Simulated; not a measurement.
## GaP: the effect of functional

GaP:

```
CELL_PARAMETERS angstrom
1.95588 1.12923 6.47340
-1.95588 1.12923 6.47340
0.00000 -2.25846 6.47340
ATOMIC_POSITIONS crystal
Ga 0.56463 0.56463 0.56463
Ga 0.43537 0.43537 0.43537
P 0.94261 0.94261 0.94261
P 0.05739 0.05739 0.05739
```

Measurements of this composition are mostly on another form, of space group No. 216.

The cell isn't the ideal one: volume scaled by 1.02.

Alike in all runs:

* Program: an electronic-structure code
* Task: single point
* Potentials or basis: all-electron LAPW, scalar-relativistic
* Cutoff: 280 eV (chosen from the basis error)
* Basis error allowed: 0.002 eV/atom
* k mesh: 8 × 8 × 8
* Occupations: fermi-dirac, width 0.05 eV
* Spin: no spin polarisation

Q: One run gave: gap on the mesh 0.73 eV; pressure -4.1 GPa; largest force 0.05 eV/Å. Which functional did it use?
A. LDA
B. r2SCAN
C. PBEsol

A: C.

| functional | gap on the mesh (eV) | pressure (GPa) | largest force (eV/Å) |
| --- | --- | --- | --- |
| LDA | 0.70 | -5.9 | 0.07 |
| PBEsol | 0.73 | -4.1 | 0.05 |
| r2SCAN | 1.06 | -3.7 | 0.04 |

A k mesh can miss the band edges.

Wall times with 4 atoms in the input: LDA single point, 34 s; PBEsol single point, 38 s; r2SCAN single point, 44 s. They ran on 2 threads of AMD EPYC 7R43 (Zen 3). Each time covers all that its run computed. The hosts were shared, and the program was a development build.
